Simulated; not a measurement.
**Coordination and O-17 quadrupole coupling in K3B6BrO10**

Cell: a refined structure from the COD whose atoms were relaxed with PBE, the cell held.

```cif
data_K3B6BrO10
_symmetry_space_group_name_H-M 'R3m:H'
_symmetry_Int_Tables_number 160
_cell_length_a 10.1153
_cell_length_b 10.1153
_cell_length_c 8.8592
_cell_angle_alpha 90.000
_cell_angle_beta 90.000
_cell_angle_gamma 120.000
loop_
_atom_site_label
_atom_site_type_symbol
_atom_site_symmetry_multiplicity
_atom_site_Wyckoff_symbol
_atom_site_fract_x
_atom_site_fract_y
_atom_site_fract_z
K K 9 b 0.8469 0.1531 0.2084
B4 B 9 b 0.0872 0.9128 0.5389
B7 B 9 b 0.3009 0.1505 0.6540
Br Br 3 a 0.0000 0.0000 0.9909
O11 O 18 c 0.2340 0.9989 0.6177
O17 O 9 b 0.1102 0.8898 0.3810
O20 O 3 a 0.0000 0.0000 0.5475
```

One atom of each set is listed; the run and its k-mesh use a cell of 20 atoms with edges of 6.54, 6.54, 6.54 Å.

Level of theory: DFT, PBE, plane waves and PAW, scalar-relativistic, 420 eV cutoff, Γ-centred 4×4×4 k-points, Fermi–Dirac smearing 0.02 eV.

Q(O-17) = -25.58 mb.

Question: Order the O environments from the weakest to the strongest quadrupole coupling.
A. O17: 2 B at 1.38–1.46 Å, angle 129°; also 2 K at 2.84 Å
B. O11: 2 B at 1.37–1.47 Å, angle 124°; also 2 K at 2.78–2.79 Å
C. O20: 3 B at 1.53 Å

Answer: B (5.15 MHz, η = 0.03), A (6.50 MHz, η = 0.87), C (8.45 MHz, η = 0.00).

An axis of threefold or higher order runs through O20, so V_zz lies along it and η is zero. At O11 V_zz runs parallel to the line that joins its two neighbours (within 2°). Like point charges on the first shell alone (each adding as 1/d³) would give another order (O20 < O11 < O17): the covalent part of each bond and the atoms beyond the first shell count as well.

The run behind this (20 atoms in its input) took 1.8 min (wall time) on one thread of Arm Neoverse V2. Launch command: `dft run input.yaml --threads 1 --pin off --max-ram 2560MiB --backend cpu --events-out ev --progress --plain --runs-dir out`. The host was shared, and the program was a development build.
